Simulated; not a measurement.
Runs of the program on EuCd2Sb2. The structure is trigonal, space group P-3m1 (No. 164). The conventional cell has a = 4.744 Å, b = 4.744 Å, c = 7.705 Å, α = 90.00°, β = 90.00°, γ = 120.00°. Around Eu (site symmetry -3m) lie 6 Sb at 3.33 Å. Sb (site symmetry 3m) has 4 Cd at 2.89 to 3.00 Å as nearest neighbours. Around Cd (site symmetry 3m) lie 4 Sb at 2.89 to 3.00 Å. The cell is a database's computed one.

```csv
task,level,spin,cell,k mesh,cutoff (eV),smearing,points for each segment of the path,gap on the mesh (eV),pressure (GPa),moment (μB),largest force (eV/Å)
single point,PBE,"collinear, ferromagnetic start",as given,7 × 7 × 4,420,gaussian 0.014 eV,-,none,0.6,6.97,0.13
band structure,r2SCAN,"non-collinear, ferromagnetic start, SOC",as given,5 × 5 × 3,500,fermi-dirac 0.05 eV,14,none,(a),6.92,0.03
single point,PBE,"collinear, ferromagnetic start",as given,7 × 7 × 4,420,gaussian 0.013 eV,-,none,0.6,6.97,0.13
relaxation of cell and atoms,PBE+D3(BJ),"collinear, ferromagnetic start",relaxed,7 × 7 × 4,420,fermi-dirac 0.05 eV,-,-,0.0,6.97,0.01
```

Alike in all rows: potentials or basis built-in PAW.

Question: Fill in the values left out.

Answer: (a) -0.2.

Caveats: a cell with one magnetic atom can't hold antiferromagnetic order, which such compounds often take; without U or exact exchange the f levels are misplaced, which can close gaps and shift moments and volumes; spin-orbit coupling is left out, which moves the levels of the heavy elements (some runs); the magnetic or orbital state may not be the lowest (some runs); the PAW data sets come from PBE, with cores solved anew for the run's functional, which leaves a small shift of forces and pressure (some runs); the plane-wave basis is chosen anew once the cell has moved, so the energies of steps on either side of that aren't comparable (some runs).

A k mesh can miss the band edges, and rows without SOC leave out spin-orbit coupling on Cd, Eu, Sb.

A gap of «none» marks a metal or a gap under the smearing width.

Wall-clock times with 5 atoms in the input: PBE single point (2 runs), 8.7 s each; PBE+D3(BJ) cell relaxation, 25 s; r2SCAN band structure with spin-orbit coupling, 3.4 min. They ran on 2 threads of AMD EPYC 9R45 (Zen 5). Launch command: `dft run input.yaml --threads 2 --pin off --max-ram 5632MiB --backend cpu --events-out ev --progress --plain --runs-dir out`. This isn't a like-for-like benchmark. The hosts were shared, and the program was a development build.
